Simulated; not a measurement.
# KI: further runs on the relaxed cell

Aim: for KI, repeat the electronic structure at other levels of theory.

Method: DFT PBE, scalar-relativistic, plane waves, PAW.

1 further run of the same task is left out (set aside as unsound or not needed).

**What was measured.**

A printed reference work, monograph reports, for a bulk crystal of KI: band gap 6.32 eV.

How close the calculation comes is told below.

### 1 The system as given

Symmetry: Fm-3m, No. 225, cubic system. The conventional cell has a = 7.176 Å, b = 7.176 Å, c = 7.176 Å, α = 90.00°, β = 90.00°, γ = 90.00°. Around K (site symmetry m-3m) lie 6 I at 3.59 Å. I (site symmetry m-3m) is surrounded by 6 K at 3.59 Å.

Coordinates:

```
K I
1.0
     0.00000    3.58818    3.58818
     3.58818    0.00000    3.58818
     3.58818    3.58818    0.00000
K I
1 1
Direct
  0.00000 0.00000 0.00000
  0.50000 0.50000 0.50000
```

It is the result of an earlier relaxation at this level (volume 46.20 Å³/atom; gap on the mesh: 3.86 eV).

### 2 The same geometry with r2SCAN

input.yaml

```yaml
crystal:
  lattice:
    - [0.0, 3.5881823034, 3.5881823034]
    - [3.5881823034, 0.0, 3.5881823034]
    - [3.5881823034, 3.5881823034, 0.0]
  atoms:
    - { symbol: K, position: [0.0, 0.0, 0.0] }
    - { symbol: I, position: [0.5, 0.5, 0.5] }
basis:
  ecutwfc: 500
kpoints:
  mp_grid: { grid: [6, 6, 6] }
  band_path:
    path:
      - [[0.0, 0.0, 0.0], [0.5, 0.0, 0.5], [0.625, 0.25, 0.625]]
      - [[0.375, 0.375, 0.75], [0.0, 0.0, 0.0], [0.5, 0.5, 0.5], [0.5, 0.25, 0.75], [0.5, 0.0, 0.5]]
    npoints: 14
hamiltonian:
  xc: r2scan
scf:
  occupations: { method: gaussian, width: 0.02 }
  n_extra_bands: 6
output:
  forces: true
  stress: true
  eigenvalues: true
  populations: true
  dos: { projected: true, de: 0.02, nscf_kmesh: { grid: [9, 9, 9] } }
  bader: true
  write_density: true
  write_potential: true
  elf: true
  volumetric_format: npy
```

Launch:

```
> dft run input.yaml --threads 1 --pin off --max-ram 2560MiB --backend cpu --events-out ev --progress --plain --runs-dir out
```

Log:

```text
Warning: RAYON_NUM_THREADS=1 ignored (pool sized by the plan → 1); use --threads N
scf.n_extra_bands = 6 over 13 filled bands (N_el = 26.0): the run solves 19 bands
Engine: dft, x86_64-unknown-linux-gnu
Pseudopotentials: kind: paw
Pseudopotential: K, paw, valence charge 9, recommended cutoff 500 eV (meta_gga), K.paw
Pseudopotential: I, paw, valence charge 17, recommended cutoff 500 eV (meta_gga), I.paw
Functional definition: r2SCAN
  parameter k0 = 0.174
  parameter k1 = 0.065
  parameter a1 = 4.9479
  exchange = r2scan_x(k0 = k0, k1 = k1, a1 = a1)
  correlation = r2scan_c
Crystal: 2 atoms, lattice volume = 92.396 Å³
Basis set: ecut = 500 eV, 2397 PW (Γ), exchange–correlation on 160×160×160 points (64 copies of the dense FFT grid, shifted against one another)
Bands: 19, of which v1, the nominal top of the filled ones, is band 13 counted from 1 (12 counted from 0)
Symmetry: 48 space group operations
Space group: Fm-3m (ITA 225), of the structure as read, at distance tolerance 4.5e-5 Å
k-points: 16 of 216
Non-local potential: K, projectors of the file, l = 0: 3, l = 1: 2, l = 2: 2
Non-local potential: I, projectors of the file, l = 0: 2, l = 1: 2, l = 2: 2, l = 3: 2
PAW form: soft (Blöchl's): semilocal exchange-correlation on the pseudo side does not see the compensation charge
PAW frozen core: K, regenerated for the run's functional (the file was generated under x = pbe(κ = 0.804, μ = 0.2195149727645171), c = pbe(β = 0.06672455060314922))
PAW frozen core: I, regenerated for the run's functional (the file was generated under x = pbe(κ = 0.804, μ = 0.2195149727645171), c = pbe(β = 0.06672455060314922))
PAW one-centre angular grid: K, 302 points (default); XC on 160 Gauss nodes
PAW one-centre angular grid: I, 590 points (default); XC on 160 Gauss nodes
Initial density: superposition of atomic densities (neutral atoms: chi_scale 0, normalization atom), corrected by the library's trained network
Initial wavefunctions: pseudopotential atomic-orbital guess
Functional: x = r2scan, c = r2scan; τ floored in thin density (d = 2e-4 eV/Å³)
SCF iter   1: F=—  HF=-9073.909260 eV  |F-HF|=—  |Δ(HF+E_count)|=         —  Δρ=2.46e-3  dr2=3.57e-3  dr2_τ=5.95e-4  ethr=1.77e-3  ⟨swp⟩=6.9  Hψ=1787  notcnv=0
preconditioner: auto → none  [insulator: Δε(μ)=4.519 eV  Ē_g=15.097 eV  σ=0.020 eV  W_gap=1.00  n_scr=14 (ndim 8)  ℏωp=14.5 eV  f_vac=0.161  D(μ)=0.00/eV (n_scr^D=0)  ε∞_Penn≈1.9]
SCF iter   2: F=—  HF=-9073.917156 eV  |F-HF|=—  |Δ(HF+E_count)|=   7.90e-3  Δρ=9.52e-4  dr2=3.75e-4  dr2_τ=4.14e-5  ethr=1.37e-5  ⟨swp⟩=3.7  Hψ=790  notcnv=0  defer=28
SCF iter   3: F=—  HF=-9073.917285 eV  |F-HF|=—  |Δ(HF+E_count)|=   1.29e-4  Δρ=2.36e-4  dr2=2.10e-5  dr2_τ=4.16e-6  ethr=1.44e-6  ⟨swp⟩=2.0  Hψ=550  notcnv=0  defer=28
SCF iter   4: F=—  HF=-9073.917307 eV  |F-HF|=—  |Δ(HF+E_count)|=   2.24e-5  Δρ=7.39e-5  dr2=8.51e-6  dr2_τ=4.35e-7  ethr=8.07e-8  ⟨swp⟩=2.0  Hψ=484  notcnv=0  defer=28
iter 5 did not close the SCF: its close was put off for the readings that it lacked (scf_convergence_deferred on its scf_iter line)
SCF iter   5: F=-9073.917304 eV  HF=-9073.917304 eV  |F-HF|=3.02e-8  |Δ(HF+E_count)|=   3.49e-6  Δρ=9.00e-6  dr2=8.31e-8  dr2_τ=9.36e-9  ethr=3.27e-8  ⟨swp⟩=2.0  Hψ=484  notcnv=0  defer=28
SCF iter   6: F=-9073.917304 eV  HF=-9073.917304 eV  |F-HF|=2.18e-9  |Δ(HF+E_count)|=   6.01e-8  Δρ=2.32e-6  dr2=4.28e-9  dr2_τ=3.91e-10  ethr=3.19e-10  ⟨swp⟩=11.9  Hψ=2258  notcnv=0
SCF 1 converged in 6 iterations: F = -9073.917304 eV  dr2 = 4.28e-9
NSCF: frozen V_eff on 86 k-points
NSCF: frozen V_eff on 35 k-points
SCF converged after 6 iterations
Free energy (F): -9073.917304 eV
Harris-Foulkes:  -9073.917304 eV  (|F-HF|=2.18e-9)
Internal energy: -9073.917304 eV  (E = F + TS)
E sigma→0 (E₀):  -9073.917304 eV
Fermi energy:    3.816074 eV
--- Per-component energies (eV) ---
  E_band       = -552.864480
  E_kinetic    = 442.271984
  E_local      = -2882.813913  (includes V_loc(G=0)·N_el)
  E_nonlocal   = -77.436129
  E_hartree    = 1363.008451
  E_xc         = -254.848841
  E_vxc        = -326.168921  (∫ρ·V_xc dr)
  E_paw        = -5627.483252  (= ΣΔE_a)
  E_vpaw       = -454.323149  (= ΣTr[D̂ρ^β])
  E_aug_tail   = -0.000036  (compensation charges beyond the density's cutoff)
  E_vtau       = 19.592177  (kinetic-family band-sum trace: ∫τ·v_τ [+ j·A + Jᵃ·Aᵃ] dr)
  E_ewald      = -2036.492436
  E_core_change = -0.123132  (= ΣΔE_core)
  E_smearing   = -0.000000  (= −TS)
  E_closure    = -0.000000  (closes the sum)
  Σ components = -9073.917304   (vs F -9073.917304, Δ=0.00e0)
--- Forces (eV/Å), atoms counted from 1 ---
  atom   1  K     -0.00000000     0.00000000    -0.00000000
  atom   2  I      0.00000000     0.00000000     0.00000000
  max |Σ_I F_I| component: 9.34e-29 eV/Å
--- Stress (GPa, compression-positive) ---
       -0.400482      -0.000000      -0.000000
       -0.000000      -0.400482      -0.000000
        0.000000       0.000000      -0.400482
  P = ⅓ Tr σ = -0.4005 GPa (-4.005 kbar)
--- Band table (eV; the first three rows and the last of 16) ---
  k-point 0: bands = ["-41.9920", "-41.9920", "-41.9886", "-41.9886", "-41.9886", "-28.0992", "-10.8085", "-10.8085", "-10.8085", "-9.1687", "1.5688", "1.5688", "1.5688", "6.0632", "8.6489", "8.6489", "8.6489", "9.4733", "9.4733"]
  k-point 1: bands = ["-41.9920", "-41.9920", "-41.9886", "-41.9886", "-41.9886", "-28.0988", "-10.8406", "-10.8089", "-10.8089", "-9.1069", "1.1955", "1.4892", "1.4892", "6.6531", "8.5248", "8.9411", "8.9411", "9.7719", "9.7719"]
  k-point 2: bands = ["-41.9920", "-41.9920", "-41.9886", "-41.9886", "-41.9886", "-28.0980", "-10.8994", "-10.8097", "-10.8097", "-8.9870", "0.6041", "1.3399", "1.3399", "7.3924", "9.0674", "9.6437", "9.6437", "10.5668", "10.5668"]
  k-point 15: bands = ["-41.9920", "-41.9920", "-41.9886", "-41.9886", "-41.9886", "-28.0971", "-10.8423", "-10.8395", "-10.8287", "-8.9984", "0.7474", "1.0411", "1.0739", "7.7364", "8.5776", "9.4461", "10.5092", "10.7994", "11.8039"]
--- Löwdin populations: 2 sites ---
  site symbol       q [e]
     0      K      8.2895
     1      I     17.6657
  spilling = 0.001724 (of n_electrons = 26.000000)
--- Bader charges: 2 sites ---
  site symbol  charge [e]  shift [e]
     0      K      0.8435     0.0000
     1      I     -0.8435     0.0000
  estimated error of the sums over rays = 8.4e-5 e
```

It took 28 s on 1 thread of Intel Xeon at 2.70GHz, shared host; peak memory 0.63 GiB.

Per atom:

| atom | Löwdin electrons | Bader charge (e) | Bader volume (Å³) |
| --- | --- | --- | --- |
| K1 | 8.29 | +0.84 | 24.2 |
| I2 | 17.67 | -0.84 | 66.9 |

From bands.tsv, the levels nearest the gap at the path's corners, in eV from the valence-band top:

| point | band 11 | band 12 | band 13 | band 14 | band 15 | band 16 | band 17 |
| --- | --- | --- | --- | --- | --- | --- | --- |
| Γ | 0.00 | 0.00 | 0.00 | 4.49 | 7.08 | 7.08 | 7.08 |
| X | -0.95 | -0.35 | -0.35 | 5.45 | 6.39 | 8.80 | 9.20 |
| U | -0.81 | -0.69 | -0.35 | 6.12 | 7.23 | 8.07 | 8.92 |
| K | -0.81 | -0.69 | -0.35 | 6.12 | 7.23 | 8.07 | 8.92 |
| Γ | 0.00 | 0.00 | 0.00 | 4.49 | 7.08 | 7.08 | 7.08 |
| L | -1.22 | -0.30 | -0.30 | 5.97 | 8.19 | 8.69 | 8.69 |
| W | -0.68 | -0.68 | -0.54 | 6.95 | 6.95 | 7.26 | 8.79 |
| X | -0.95 | -0.35 | -0.35 | 5.45 | 6.39 | 8.80 | 9.20 |

Highest filled and lowest empty level along the path:

```
distance (1/Å)  highest filled (eV)  lowest empty (eV)
          0.00                 0.00               4.49
          0.25                -0.08               5.07
          0.50                -0.23               5.90
          0.75                -0.33               5.50
          0.92                -0.35               5.47
          1.01                -0.35               5.60
          1.10                -0.35               5.83
          1.19                -0.35               6.12
          1.38                -0.33               6.72
          1.65                -0.21               6.03
          1.91                -0.05               4.89
          2.17                 0.00               4.53
          2.38                -0.09               5.15
          2.60                -0.22               5.80
          2.82                -0.30               5.97
          3.00                -0.31               6.09
          3.18                -0.35               6.50
          3.36                -0.46               6.86
          3.52                -0.54               6.77
          3.65                -0.49               6.12
          3.77                -0.40               5.67
          3.90                -0.35               5.46
```

Counts of states by energy window (eV from the valence-band top), total and by projection:

```csv
from,to,total,K 4s,I 5p
-7,-6,0.00,0.00,0.00
-6,-5,0.00,0.00,0.00
-5,-4,0.00,0.00,0.00
-4,-3,0.00,0.00,0.00
-3,-2,0.00,0.00,0.00
-2,-1,0.31,0.04,0.26
-1,0,5.69,0.15,5.47
0,1,0.00,0.00,0.00
1,2,0.00,0.00,0.00
2,3,0.00,0.00,0.00
3,4,0.00,0.00,0.00
4,5,0.03,0.02,0.00
5,6,0.63,0.24,0.03
6,7,2.24,0.53,0.06
```

The solved bands begin to run out at 7.9 eV, so nothing above is shown.

A further 20 or so states lie below the table's range.

The maps below are laid out on this run's own conventional cell (a, b, c = 7.176, 7.176, 7.176 Å).

Density in a lattice plane of the grid's cell (edges 7.18 and 7.18 Å, at 0.000 of the third edge), which holds K and I.

Values in e/Å³, 12 rows by 12 columns:
```
 2.49  0.94  0.08  0.06  0.27  0.94  3.93  1.00  0.27  0.06  0.08  0.93
 0.16  0.08  0.02  0.03  0.09  0.27  0.41  0.27  0.09  0.03  0.02  0.08
 0.08  0.06  0.03  0.02  0.03  0.06  0.08  0.06  0.03  0.01  0.03  0.06
 0.41  0.27  0.09  0.03  0.02  0.08  0.16  0.08  0.02  0.03  0.09  0.27
 3.93  0.94  0.27  0.06  0.08  0.94  2.49  0.93  0.08  0.06  0.27  1.00
19.09  3.93  0.41  0.08  0.16  2.49  4.02  2.49  0.16  0.08  0.41  3.93
 3.93  1.00  0.27  0.06  0.08  0.93  2.49  0.94  0.08  0.06  0.27  0.94
 0.41  0.27  0.09  0.03  0.02  0.08  0.16  0.08  0.02  0.03  0.09  0.27
 0.08  0.06  0.03  0.01  0.03  0.06  0.08  0.06  0.03  0.02  0.03  0.06
 0.16  0.08  0.02  0.03  0.09  0.27  0.41  0.27  0.09  0.03  0.02  0.08
 2.49  0.93  0.08  0.06  0.27  1.00  3.93  0.94  0.27  0.06  0.08  0.94
 4.02  2.49  0.16  0.08  0.41  3.93 19.09  3.93  0.41  0.08  0.16  2.49
```
Columns run along the first of these edges and rows up along the second, over one cell in 12 and 12 even steps from the bottom left corner. Atoms in the plane (fractional): K at (0.00, 0.00), K at (0.50, 0.50), I at (0.00, 0.50), I at (0.50, 0.00).

ELF in the same plane.

Values, 12 rows by 12 columns:
```
0.88 0.85 0.11 0.25 0.80 0.62 0.43 0.62 0.80 0.25 0.11 0.85
0.30 0.11 0.01 0.11 0.70 0.80 0.77 0.80 0.69 0.11 0.01 0.11
0.27 0.25 0.11 0.02 0.11 0.25 0.27 0.25 0.11 0.02 0.11 0.25
0.77 0.80 0.70 0.11 0.01 0.11 0.30 0.11 0.01 0.11 0.69 0.80
0.43 0.62 0.80 0.25 0.11 0.85 0.88 0.85 0.11 0.25 0.80 0.62
0.76 0.43 0.77 0.27 0.30 0.88 0.49 0.88 0.30 0.27 0.77 0.43
0.43 0.62 0.80 0.25 0.11 0.85 0.88 0.85 0.11 0.25 0.80 0.62
0.77 0.80 0.69 0.11 0.01 0.11 0.30 0.11 0.01 0.11 0.70 0.80
0.27 0.25 0.11 0.02 0.11 0.25 0.27 0.25 0.11 0.02 0.11 0.25
0.30 0.11 0.01 0.11 0.69 0.80 0.77 0.80 0.70 0.11 0.01 0.11
0.88 0.85 0.11 0.25 0.80 0.62 0.43 0.62 0.80 0.25 0.11 0.85
0.49 0.88 0.30 0.27 0.77 0.43 0.76 0.43 0.77 0.27 0.30 0.88
```
Columns run along the first of these edges and rows up along the second, over one cell in 12 and 12 even steps from the bottom left corner. Atoms in the plane (fractional): K at (0.00, 0.00), K at (0.50, 0.50), I at (0.00, 0.50), I at (0.50, 0.00).

Both are smooth fields of the valence electrons: close to the nuclei they are not physical.

Maxima of ELF outside the ion cores: 0.80 beside I, off the lines to its neighbours, 1.4 Å from I.

### 3 Band edges anywhere in the zone (r2SCAN)

input.yaml

```yaml
crystal:
  lattice:
    - [0.0, 3.5881823034, 3.5881823034]
    - [3.5881823034, 0.0, 3.5881823034]
    - [3.5881823034, 3.5881823034, 0.0]
  atoms:
    - { symbol: K, position: [0.0, 0.0, 0.0] }
    - { symbol: I, position: [0.5, 0.5, 0.5] }
basis:
  ecutwfc: 500
kpoints:
  mp_grid: { grid: [6, 6, 6] }
  band_path: { path: [VBM, CBM], npoints: 2 }
hamiltonian:
  xc: r2scan
scf:
  occupations: { method: gaussian, width: 0.02 }
output:
  forces: false
  stress: false
  eigenvalues: true
checkpoint:
  read: start.run
  write: ck
  compress: false
  write_wavefunctions: false
  write_every: 100000
```

Launch:

```
> dft run input.yaml --threads 1 --pin off --max-ram 2560MiB --backend cpu --events-out ev --progress --plain --runs-dir out
```

Log, shortened:

```text
Warning: RAYON_NUM_THREADS=1 ignored (pool sized by the plan → 1); use --threads N
[...]
[... 4 set-up lines as earlier in the session ...]
[...]
Crystal: 2 atoms, lattice volume = 92.396 Å³
Basis set: ecut = 500 eV, 2397 PW (Γ), exchange–correlation on 160×160×160 points (64 copies of the dense FFT grid, shifted against one another)
Bands: 17, of which v1, the nominal top of the filled ones, is band 13 counted from 1 (12 counted from 0)
[... 2 set-up lines as earlier in the session ...]
k-points: 16 of 216
[...]
Stability of the state it starts from, as read at its close in the unpolarized treatment: not read negative (Ritz values of 1 − χ₀K, real part plus size of imaginary part, from 0.95 to 1.4, by its mixing steps under the symmetry group of the SCF that read it)
[...]
SCF iter   1: F=—  HF=-9073.917304 eV  |F-HF|=—  |Δ(HF+E_count)|=         —  Δρ=2.23e-6  dr2=4.97e-9  dr2_τ=3.56e-10  ethr=3.79e-7  ⟨swp⟩=2.9  Hψ=2350  notcnv=0
[...]
SCF iter   2: F=-9073.917304 eV  HF=-9073.917304 eV  |F-HF|=3.64e-10  |Δ(HF+E_count)|=   4.05e-8  Δρ=1.07e-6  dr2=2.67e-10  dr2_τ=1.06e-10  ethr=1.91e-11  ⟨swp⟩=6.5  Hψ=1191  notcnv=0
[...]
NSCF: frozen V_eff on 16 k-points
NSCF: frozen V_eff on 10 k-points
NSCF: frozen V_eff on 2 k-points
NSCF: frozen V_eff on 2 k-points
NSCF: frozen V_eff on 2 k-points
NSCF: frozen V_eff on 2 k-points
NSCF: frozen V_eff on 3 k-points
SCF converged after 2 iterations
Free energy (F): -9073.917304 eV
[...]
E sigma→0 (E₀):  -9073.917304 eV
Fermi energy:    3.816122 eV
[...]
--- Band table (eV; the first three rows and the last of 16) ---
  k-point 0: bands = ["-41.9918", "-41.9918", "-41.9885", "-41.9885", "-41.9885", "-28.0993", "-10.8086", "-10.8086", "-10.8086", "-9.1687", "1.5689", "1.5689", "1.5689", "6.0633", "8.6489", "8.6489", "8.6489"]
[...]
```

Wall time 9 s (1 thread of Intel Xeon at 2.70GHz, shared host); peak memory 0.53 GiB.

start.run is the saved state of the run that this one goes on from.

(Continued in part 2 of 2.)
